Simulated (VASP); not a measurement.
Runs of VASP 6.6.1 on SiC (Moissanite 3C). It takes space group F-43m (No. 216, cubic). The conventional cell has a = 4.358 Å, b = 4.358 Å, c = 4.358 Å, α = 90.00°, β = 90.00°, γ = 90.00°. Si (site symmetry -43m) has 4 C at 1.89 Å as nearest neighbours. Around C (site symmetry -43m) lie 4 Si at 1.89 Å. 

```csv
task,level,cell,k mesh,cutoff (eV),smearing,grid for exact exchange (PRECFOCK),exchange at q = 0,mesh quality,gap on the mesh (eV),pressure (GPa),relaxed volume (Å³/atom)
single point,PBE,as given,10 × 10 × 10,520,gaussian 0.028 eV,-,-,not flagged,1.36,3.2,-
relaxation of cell and atoms,RPBE+D3(BJ),relaxed,10 × 10 × 10,600,fermi-dirac 0.05 eV,-,-,not flagged,1.29,0.0,9.59
relaxation of cell and atoms,PBE+D3,relaxed,10 × 10 × 10,600,fermi-dirac 0.05 eV,-,-,not flagged,1.36,0.0,10.40
relaxation of cell and atoms,RPBE+D4,relaxed,10 × 10 × 10,600,fermi-dirac 0.05 eV,-,-,not flagged,1.35,0.0,10.14
relaxation of cell and atoms,revPBE+D3(BJ),relaxed,10 × 10 × 10,600,fermi-dirac 0.05 eV,-,-,not flagged,(b),0.0,10.15
band structure,HF,as given,5 × 5 × 5,520,fermi-dirac 0.05 eV,Normal,truncated,coarse,-,0.2,-
relaxation of cell and atoms,PBEsol+rVV10,relaxed,10 × 10 × 10,600,fermi-dirac 0.05 eV,-,-,not flagged,1.22,0.0,10.33
relaxation of cell and atoms,HF,relaxed,5 × 5 × 5,600,fermi-dirac 0.05 eV,Normal,default,coarse,9.43,-0.1,-
relaxation of cell and atoms,PBE+MBD,relaxed,10 × 10 × 10,600,fermi-dirac 0.05 eV,-,-,not flagged,1.35,0.0,10.31
relaxation of cell and atoms,PBE+TS,relaxed,10 × 10 × 10,600,fermi-dirac 0.05 eV,-,-,not flagged,1.36,0.1,-
relaxation of cell and atoms,PBEsol+D3,relaxed,10 × 10 × 10,600,fermi-dirac 0.05 eV,-,-,not flagged,(a),0.0,10.28
relaxation of cell and atoms,PBEsol+D4,relaxed,10 × 10 × 10,600,fermi-dirac 0.05 eV,-,-,not flagged,1.22,0.0,10.23
```

Alike in all rows: potentials or basis VASP PAW PBE potentials, release 64 (Si, C); no spin polarisation.

**Question.** Estimate the missing entries.

**Answer.** (a) 1.23; (b) 1.34.

Caveats: some runs use coarse meshes; the PAW data sets were made with another functional, which shifts forces and pressure a little (some runs); the relaxation stopped at its first step, so nothing moved (some runs); an odd mesh through Γ misses points on the zone boundary, where band edges often lie (some runs).

Time and hardware: 12 timed runs behind this (inputs of 2 atoms) took 12 s to 10 min of wall time each (median 36 s), on one MPI rank of various Intel Xeon processors. Of these: PBE single point, 12 s; PBE+D3 cell relaxation, 20 s; RPBE+D4 cell relaxation, 28 s; revPBE+D3(BJ) cell relaxation, 38 s; RPBE+D3(BJ) cell relaxation, 41 s; HF band structure, 10 min. Launch command: `mpirun -np 1 vasp_std > vasp.out`. Each time covers all that its run computed. The hosts were shared with other jobs.
